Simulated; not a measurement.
# NaCSN: field gradients as cell or settings change, part 4 of 4

Aim: follow the field gradients at the nuclei of NaCSN through further changes. The cell is a COD entry. Its positions were relaxed in an earlier run. Planned: a check of ecutwfc with dr2_threshold with xc; a check of kind with precision; a check of method with width; z stretched by -2 %.

DFT, PBE, plane-wave PAW, default files, scalar-relativistic, as far as a step names no other. Earlier steps stand in the parts before.

**5. Z stretched by -2 %**

input.yaml

```yaml
crystal:
  lattice:
    - [13.38, 0.0, 0.0]
    - [0.0, 4.09, 0.0]
    - [0.0, 0.0, 5.5468]
  atoms:
    - { symbol: Na, position: [0.3949500345, 0.25, 0.9374644271] }
    - { symbol: Na, position: [0.1050499655, 0.75, 0.4374644271] }
    - { symbol: Na, position: [0.8949500345, 0.25, 0.5625355729] }
    - { symbol: Na, position: [0.6050499655, 0.75, 0.0625355729] }
    - { symbol: C, position: [0.1159088875, 0.25, 0.8739179806] }
    - { symbol: C, position: [0.3840911125, 0.75, 0.3739179806] }
    - { symbol: C, position: [0.6159088875, 0.25, 0.6260820194] }
    - { symbol: C, position: [0.8840911125, 0.75, 0.1260820194] }
    - { symbol: S, position: [0.1851087898, 0.25, 0.1122663135] }
    - { symbol: S, position: [0.3148912102, 0.75, 0.6122663135] }
    - { symbol: S, position: [0.6851087898, 0.25, 0.3877336865] }
    - { symbol: S, position: [0.8148912102, 0.75, 0.8877336865] }
    - { symbol: "N", position: [0.0668487763, 0.25, 0.6992367179] }
    - { symbol: "N", position: [0.4331512237, 0.75, 0.1992367179] }
    - { symbol: "N", position: [0.5668487763, 0.25, 0.8007632821] }
    - { symbol: "N", position: [0.9331512237, 0.75, 0.3007632821] }
kpoints:
  mp_grid: { grid: [2, 5, 4] }
scf:
  occupations: { method: fermi_dirac, width: 0.02 }
hamiltonian:
  xc: pbe
  pseudopotentials: { kind: paw }
output:
  forces: true
  stress: true
  populations: true
  efg:
    quadrupole_moments_barn: { Na: 0.104, S: -0.0694, "N": 0.02044 }
    contact_densities: true
```

Started as:

```bash
> dft run input.yaml --threads 1 --pin off --max-ram 3072MiB --backend cpu --events-out ev --progress --plain --runs-dir out
```

Log:

```text
Warning: RAYON_NUM_THREADS=1 ignored (pool sized by the plan → 1); use --threads N
Engine: dft, aarch64-unknown-linux-gnu
Pseudopotentials: kind: paw
Pseudopotential: Na, paw, valence charge 9, recommended cutoff 420 eV (normal), Na.paw
Pseudopotential: C, paw, valence charge 4, recommended cutoff 420 eV (normal), C.paw
Pseudopotential: S, paw, valence charge 6, recommended cutoff 420 eV (normal), S.paw
Pseudopotential: N, paw, valence charge 5, recommended cutoff 420 eV (normal), N.paw
Functional definition: PBE
  parameter kappa = 0.804
  parameter beta = 0.06672455060314922
  exchange = pbe_x(kappa = kappa, mu = beta*pi^2/3)
  correlation = pbe_c(beta = beta)
Crystal: 16 atoms, lattice volume = 303.544 Å³
Basis set: ecut = 420 eV, 5935 PW (Γ), exchange–correlation on 180×60×80 points (8 copies of the dense FFT grid, shifted against one another)
Bands: 64, of which v1, the nominal top of the filled ones, is band 48 counted from 1 (47 counted from 0)
Symmetry: 8 space group operations
Space group: Pnma (ITA 62), of the structure as read, at distance tolerance 6.7e-5 Å
k-points: 18 of 40
Non-local potential: Na, projectors of the file, l = 0: 3, l = 1: 2, l = 2: 1
Non-local potential: C, projectors of the file, l = 0: 2, l = 1: 2, l = 2: 1
Non-local potential: S, projectors of the file, l = 0: 2, l = 1: 2, l = 2: 2
Non-local potential: N, projectors of the file, l = 0: 2, l = 1: 2, l = 2: 1
PAW form: soft (Blöchl's): semilocal exchange-correlation on the pseudo side does not see the compensation charge
PAW one-centre angular grid: Na, 110 points (default); XC on 64 Gauss nodes
PAW one-centre angular grid: C, 110 points (default); XC on 64 Gauss nodes
PAW one-centre angular grid: S, 110 points (default); XC on 64 Gauss nodes
PAW one-centre angular grid: N, 110 points (default); XC on 64 Gauss nodes
Initial density: superposition of atomic densities (neutral atoms: chi_scale 0, normalization atom), corrected by the library's trained network
Initial wavefunctions: pseudopotential atomic-orbital guess
Functional: x = pbe(κ = 0.804, μ = 0.2195149727645171), c = pbe(β = 0.06672455060314922)
SCF iter   1: F=—  HF=-12099.257529 eV  |F-HF|=—  |Δ(HF+E_count)|=         —  Δρ=8.22e-4  dr2=1.10e-3  ethr=1.77e-3  ⟨swp⟩=6.6  Hψ=4853  notcnv=0  defer=14
preconditioner: auto → Resta (q_TF=auto, 2.252 Å⁻¹)  ε∞=3.0  [insulator: Δε(μ)=4.285 eV  Ē_g=12.017 eV  σ=0.020 eV  W_gap=1.00  n_scr=60 (ndim 8)  ℏωp=17.1 eV  f_vac=0.092  D(μ)=0.00/eV (n_scr^D=0)  ε∞_Penn≈3.0]
SCF iter   2: F=—  HF=-12099.258860 eV  |F-HF|=—  |Δ(HF+E_count)|=   1.33e-3  Δρ=5.28e-4  dr2=5.22e-4  ethr=1.15e-6  ⟨swp⟩=3.0  Hψ=2592  notcnv=0  defer=109
SCF iter   3: F=—  HF=-12099.261769 eV  |F-HF|=—  |Δ(HF+E_count)|=   2.91e-3  Δρ=2.26e-4  dr2=7.55e-5  ethr=5.44e-7  ⟨swp⟩=3.0  Hψ=1848  notcnv=0  defer=109
SCF iter   4: F=—  HF=-12099.262249 eV  |F-HF|=—  |Δ(HF+E_count)|=   4.80e-4  Δρ=7.91e-5  dr2=2.19e-5  ethr=7.86e-8  ⟨swp⟩=2.0  Hψ=1560  notcnv=0  defer=109
SCF iter   5: F=—  HF=-12099.262249 eV  |F-HF|=—  |Δ(HF+E_count)|=   2.11e-7  Δρ=4.45e-5  dr2=6.85e-6  ethr=2.28e-8  ⟨swp⟩=2.9  Hψ=1869  notcnv=0  defer=109
SCF iter   6: F=—  HF=-12099.262250 eV  |F-HF|=—  |Δ(HF+E_count)|=   6.24e-7  Δρ=1.62e-5  dr2=8.79e-7  ethr=7.14e-9  ⟨swp⟩=2.0  Hψ=1558  notcnv=0  defer=109
SCF iter   7: F=-12099.262251 eV  HF=-12099.262251 eV  |F-HF|=1.09e-8  |Δ(HF+E_count)|=   4.51e-7  Δρ=3.43e-6  dr2=5.18e-8  ethr=1.04e-10  ⟨swp⟩=9.2  Hψ=5464  notcnv=0
SCF 1 converged in 7 iterations: F = -12099.262251 eV  dr2 = 5.18e-8
SCF converged after 7 iterations
Free energy (F): -12099.262251 eV
Harris-Foulkes:  -12099.262251 eV  (|F-HF|=1.09e-8)
Internal energy: -12099.262251 eV  (E = F + TS)
E sigma→0 (E₀):  -12099.262251 eV
Fermi energy:    3.770019 eV
--- Per-component energies (eV) ---
  E_band       = -1168.117108
  E_kinetic    = 1785.618787
  E_local      = -8278.340648  (includes V_loc(G=0)·N_el)
  E_nonlocal   = 877.233986
  E_hartree    = 2907.528121
  E_xc         = -970.446374
  E_vxc        = -1083.445193  (∫ρ·V_xc dr)
  E_paw        = -4361.766165  (= ΣΔE_a)
  E_vpaw       = -284.236362  (= ΣTr[D̂ρ^β])
  E_aug_tail   = 0.000251  (compensation charges beyond the density's cutoff)
  E_ewald      = -4059.090209
  E_smearing   = -0.000000  (= −TS)
  E_closure    = 0.000000  (closes the sum)
  Σ components = -12099.262251   (vs F -12099.262251, Δ=0.00e0)
--- Forces (eV/Å), atoms counted from 1 ---
  atom   1  Na     0.01588386     0.00000000    -0.00249006
  atom   2  Na    -0.01588386     0.00000000    -0.00249006
  atom   3  Na     0.01588386    -0.00000000     0.00249006
  atom   4  Na    -0.01588386    -0.00000000     0.00249006
  atom   5  C      0.50302869     0.00000000     0.74834103
  atom   6  C     -0.50302869     0.00000000     0.74834103
  atom   7  C      0.50302869    -0.00000000    -0.74834103
  atom   8  C     -0.50302869    -0.00000000    -0.74834103
  atom   9  S      0.48808348     0.00000000     0.69597869
  atom  10  S     -0.48808348     0.00000000     0.69597869
  atom  11  S      0.48808348    -0.00000000    -0.69597869
  atom  12  S     -0.48808348    -0.00000000    -0.69597869
  atom  13  N     -0.98438936    -0.00000000    -1.41663957
  atom  14  N      0.98438936    -0.00000000    -1.41663957
  atom  15  N     -0.98438936     0.00000000     1.41663957
  atom  16  N      0.98438936     0.00000000     1.41663957
  max |Σ_I F_I| component: 2.22e-16 eV/Å
--- Stress (GPa, compression-positive) ---
        3.184924       0.000000      -0.000000
        0.000000       0.665042      -0.000000
       -0.000000      -0.000000       6.025339
  P = ⅓ Tr σ = 3.2918 GPa (32.918 kbar)
--- PAW observables at the nuclei: V_zz in 10²¹ V/m², potentials from the cell's mean, atoms counted from 1 ---
  atom   1  Na V_zz =    +0.490827   η = 0.6439   by run symmetry: allowed   C_q = +1.2343 MHz
            electrostatic potential = -974.638542 V   contact ρ = 5904.247123 e/Å³
  atom   2  Na V_zz =    +0.490827   η = 0.6439   by run symmetry: allowed   C_q = +1.2343 MHz
            electrostatic potential = -974.638542 V   contact ρ = 5904.247123 e/Å³
  atom   3  Na V_zz =    +0.490827   η = 0.6439   by run symmetry: allowed   C_q = +1.2343 MHz
            electrostatic potential = -974.638542 V   contact ρ = 5904.247123 e/Å³
  atom   4  Na V_zz =    +0.490827   η = 0.6439   by run symmetry: allowed   C_q = +1.2343 MHz
            electrostatic potential = -974.638542 V   contact ρ = 5904.247123 e/Å³
  atom   5  C  V_zz =    -3.315250   η = 0.0543   by run symmetry: allowed
            electrostatic potential = -408.423748 V   contact ρ = 869.683549 e/Å³
  atom   6  C  V_zz =    -3.315250   η = 0.0543   by run symmetry: allowed
            electrostatic potential = -408.423748 V   contact ρ = 869.683549 e/Å³
  atom   7  C  V_zz =    -3.315250   η = 0.0543   by run symmetry: allowed
            electrostatic potential = -408.423748 V   contact ρ = 869.683549 e/Å³
  atom   8  C  V_zz =    -3.315250   η = 0.0543   by run symmetry: allowed
            electrostatic potential = -408.423748 V   contact ρ = 869.683549 e/Å³
  atom   9  S  V_zz =   +20.848870   η = 0.0322   by run symmetry: allowed   C_q = -34.9862 MHz
            electrostatic potential = -1628.011774 V   contact ρ = 19766.635786 e/Å³
  atom  10  S  V_zz =   +20.848870   η = 0.0322   by run symmetry: allowed   C_q = -34.9862 MHz
            electrostatic potential = -1628.011774 V   contact ρ = 19766.635786 e/Å³
  atom  11  S  V_zz =   +20.848870   η = 0.0322   by run symmetry: allowed   C_q = -34.9862 MHz
            electrostatic potential = -1628.011774 V   contact ρ = 19766.635786 e/Å³
  atom  12  S  V_zz =   +20.848870   η = 0.0322   by run symmetry: allowed   C_q = -34.9862 MHz
            electrostatic potential = -1628.011774 V   contact ρ = 19766.635786 e/Å³
  atom  13  N  V_zz =    -4.257614   η = 0.0386   by run symmetry: allowed   C_q = -2.1043 MHz
            electrostatic potential = -508.959533 V   contact ρ = 1416.496276 e/Å³
  atom  14  N  V_zz =    -4.257614   η = 0.0386   by run symmetry: allowed   C_q = -2.1043 MHz
            electrostatic potential = -508.959533 V   contact ρ = 1416.496276 e/Å³
  atom  15  N  V_zz =    -4.257614   η = 0.0386   by run symmetry: allowed   C_q = -2.1043 MHz
            electrostatic potential = -508.959533 V   contact ρ = 1416.496276 e/Å³
  atom  16  N  V_zz =    -4.257614   η = 0.0386   by run symmetry: allowed   C_q = -2.1043 MHz
            electrostatic potential = -508.959533 V   contact ρ = 1416.496276 e/Å³
--- Band table (eV; the first three rows and the last of 18) ---
  k-point 0: bands = ["-48.4286", "-48.4286", "-48.4272", "-48.4272", "-20.3685", "-20.3678", "-20.3650", "-20.3650", "-20.3517", "-20.3512", "-20.3445", "-20.3443", "-20.3352", "-20.3351", "-20.3312", "-20.3298", "-15.6087", "-15.5871", "-15.5461", "-15.5280", "-11.8613", "-11.8407", "-11.6908", "-11.6788", "-4.5294", "-4.4607", "-4.3487", "-4.2778", "-2.8304", "-2.5394", "-2.3187", "-2.2213", "-2.1799", "-2.1194", "-2.0971", "-2.0689", "-2.0377", "-1.9339", "-1.7892", "-1.7808", "0.0408", "0.4418", "0.6891", "1.1367", "1.3276", "1.3390", "1.6001", "1.6264", "6.0248", "6.5789", "6.5884", "6.7343", "6.7696", "6.9065", "7.1508", "7.2176", "7.2439", "7.2696", "7.3402", "7.5894", "7.9720", "8.5813", "9.0043", "9.0580"]
  k-point 1: bands = ["-48.4286", "-48.4286", "-48.4272", "-48.4272", "-20.3688", "-20.3684", "-20.3653", "-20.3652", "-20.3516", "-20.3512", "-20.3444", "-20.3443", "-20.3352", "-20.3351", "-20.3310", "-20.3299", "-15.5919", "-15.5760", "-15.5460", "-15.5338", "-11.8550", "-11.8288", "-11.7361", "-11.7143", "-4.4452", "-4.3422", "-4.3101", "-4.2342", "-2.7870", "-2.6805", "-2.5117", "-2.4910", "-2.1768", "-2.0866", "-2.0864", "-2.0614", "-1.9895", "-1.9681", "-1.9050", "-1.8863", "0.4627", "0.7973", "0.8863", "1.2552", "1.2877", "1.3988", "1.4774", "1.5957", "6.2004", "6.3764", "6.4203", "6.4423", "6.8873", "6.9115", "6.9369", "7.1008", "7.2029", "7.2672", "7.2880", "7.4059", "8.3989", "8.4378", "8.6123", "9.1370"]
  k-point 2: bands = ["-48.4286", "-48.4286", "-48.4272", "-48.4272", "-20.3691", "-20.3691", "-20.3655", "-20.3655", "-20.3514", "-20.3514", "-20.3443", "-20.3443", "-20.3351", "-20.3351", "-20.3304", "-20.3304", "-15.5628", "-15.5628", "-15.5500", "-15.5500", "-11.8138", "-11.8138", "-11.7845", "-11.7845", "-4.2781", "-4.2781", "-4.2231", "-4.2231", "-2.9253", "-2.9253", "-2.5195", "-2.5195", "-2.1626", "-2.1626", "-2.0890", "-2.0890", "-2.0427", "-2.0427", "-1.9099", "-1.9099", "0.9776", "0.9776", "1.2590", "1.2590", "1.3273", "1.3273", "1.4870", "1.4870", "5.9131", "5.9131", "6.3424", "6.3424", "6.9697", "6.9697", "6.9816", "6.9816", "7.2853", "7.2853", "7.4666", "7.4666", "8.1122", "8.1122", "9.1827", "9.1827"]
  k-point 17: bands = ["-48.4279", "-48.4279", "-48.4275", "-48.4275", "-20.3632", "-20.3632", "-20.3626", "-20.3626", "-20.3588", "-20.3588", "-20.3579", "-20.3579", "-20.3361", "-20.3361", "-20.3320", "-20.3320", "-15.5349", "-15.5349", "-15.5308", "-15.5308", "-11.7384", "-11.7384", "-11.7295", "-11.7295", "-4.1426", "-4.1426", "-4.1314", "-4.1314", "-2.7151", "-2.7151", "-2.6675", "-2.6675", "-2.3370", "-2.3370", "-2.3298", "-2.3298", "-2.1942", "-2.1942", "-2.1301", "-2.1301", "0.4474", "0.4474", "0.4867", "0.4867", "1.2577", "1.2577", "1.3228", "1.3228", "6.3048", "6.3048", "6.4372", "6.4372", "6.4510", "6.4510", "6.5494", "6.5494", "8.0749", "8.0749", "8.1368", "8.1368", "8.9087", "8.9087", "9.2158", "9.2158"]
--- Löwdin populations: 16 sites ---
  site symbol       q [e]
     0     Na      8.2786
     1     Na      8.2786
     2     Na      8.2786
     3     Na      8.2786
     4      C      3.9696
     5      C      3.9696
     6      C      3.9696
     7      C      3.9696
     8      S      6.1537
     9      S      6.1537
    10      S      6.1537
    11      S      6.1537
    12      N      5.4300
    13      N      5.4300
    14      N      5.4300
    15      N      5.4300
  spilling = 0.007004 (of n_electrons = 96.000000)
```

Wall time 34 s (1 thread of an Arm CPU, shared host); peak memory 0.66 GiB.

At the end: gap on the mesh 4.29 eV, largest force 1.725 eV/Å, pressure 3.3 GPa.

What changed since step 1 (V_zz in 10²¹ V/m²):

```
site          atoms  V_zz, PBE relaxed  V_zz, changed cell  η, PBE relaxed  η, changed cell
  Na     1, 2, 3, …               0.44                0.49            0.88             0.64
   C     5, 6, 7, …              -3.23               -3.32            0.05             0.05
   S   9, 10, 11, …               22.0                20.8            0.04             0.03
   N  13, 14, 15, …              -3.86               -4.26            0.05             0.04
```

The sizes of the gradients above 0.15 moved by 8 % in the median, 12 % at the site that moves most (small gradients counted from 0.15; Na, 0.44 to 0.49).

The atoms are carried along with the cell, so bond lengths change with it.

**6. From gradients to spectra (values of step 5)**

These are for the changed cell of step 5 (z stretched by -2 %, ions not relaxed; gap on the mesh 4.29 eV, largest force 1.725 eV/Å, pressure 3.3 GPa).

²³Na (I = 3/2, Q = 104.0 mb) in zero field: pure quadrupole lines, for atoms at rest. Strengths are squared matrix elements for a powder, against the strongest line of the same site.

```
site  count  line (MHz)  strength
  Na      4       0.658      1.00
```

**7. Outcome**

What follows sums up all 4 parts.

| quantity | value |
| --- | --- |
| state (step 1) | gap on the mesh 4.16 eV, largest force 0.010 eV/Å, pressure 0.5 GPa |
| V_zz by site, step 1 (10²¹ V/m²) | Na 0.44, C -3.23, S 22.0, N -3.86 |
| largest C_Q in size, step 1 | 36.9 MHz, ³³S at S |
| step 2 (basis.ecutwfc = 700 eV, scf.convergence.dr2_threshold = 1e-05, hamiltonian.xc = revpbe) against step 1 | 1.0 % in the median, 1.7 % at the site that moves most (small gradients counted from 0.15; N, -3.862 to -3.797) |
| step 3 (scf.eigensolver.kind = davidson, basis.precision = f64) against step 1 | less than 0.1 % at any site |
| step 4 (scf.occupations.method = methfessel_paxton, scf.occupations.width = 0.025) against step 1 | less than 0.1 % at any site |
| step 5 (z stretched by -2 %) against step 1 | 8 % in the median, 12 % at the site that moves most (small gradients counted from 0.15; Na, 0.44 to 0.49) |

**Reading.** The largest gradient sits at S (1 C at 1.64 Å; also 3 Na at 2.95–2.98 Å). Against step 1, step 5 (z stretched by -2 %) moves the gradients by up to 12 %. For step 5: the ²³Na zero-field lines reach up to 0.658 MHz, for nuclei at rest; thermal motion mostly lowers such lines a little.

These are semilocal Kohn-Sham gaps, which aren't the measured quantity. Such gaps usually fall short of the measured ones.
